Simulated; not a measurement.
## SnPd3: levels along high-symmetry lines

```xyz
4
Lattice="3.9670 0.0000 0.0000 0.0000 3.9670 0.0000 0.0000 0.0000 3.9670" Properties=species:S:1:pos:R:3 pbc="T T T"
Sn    0.0000    0.0000    0.0000
Pd    1.9835    1.9835    0.0000
Pd    0.0000    1.9835    1.9835
Pd    1.9835    0.0000    1.9835
```

Atoms are numbered in the order listed.

The geometry is COD entry 9004160, unchecked; take it as a test cell.

Spin polarisation is left out, and whether a magnetic state lies lower isn't shown here.

Spin–orbit coupling is left out, though it moves levels of the heavy atoms by tenths of an eV or more.

Computed with DFT, PBE, all-electron LAPW, scalar-relativistic.

The runs use a Γ-centred 8×8×8 k mesh, Fermi–Dirac smearing of 0.05 eV, basis error target 1 meV/atom, no spin polarisation.

Points in fractions of the reciprocal vectors of this cell: Γ (0, 0, 0), X (0, 0.5, 0), M (0.5, 0.5, 0), R (0.5, 0.5, 0.5). The path joins them by straight lines in the order Γ–X–M–Γ–R–X–R–M; legs that retrace an earlier one aren't tabulated. Energies are in eV from the Fermi level.

**Question.** List the levels at R between -5 and 5 eV.

**Answer.** -4.67 (×3), -3.18 (×3), -2.60 (×3), -2.03 (×3), -1.79 (×2), -0.43 (×3), 0.60, 0.93, 4.90 (×3).

**Question.** List the levels at Γ between -5 and 5 eV.

**Answer.** -4.55 (×2), -4.51 (×3), -2.18 (×3), -1.07 (×2), -0.55, -0.24 (×3), -0.07 (×3), 4.22.

**Question.** List the levels at M between -5 and 5 eV.

**Answer.** -4.76, -3.70 (×2), -3.64, -3.14, -2.74 (×2), -2.30, -2.18 (×2), -1.80, -1.54, -1.25, -1.13, 0.91 (×2).

**Question.** What is the band gap?

**Answer.** none: bands cross the Fermi level, a metal.

The run behind this (4 atoms in its input) took 1.9 min (wall time) on one thread of Arm Neoverse V1, with a peak memory of 0.58 GiB. Launch command: `dft run input.yaml --threads 1 --pin off --max-ram 4096MiB --backend cpu --events-out ev --progress --plain --runs-dir out`. The host was shared, so the time is rough. The program was a development build.
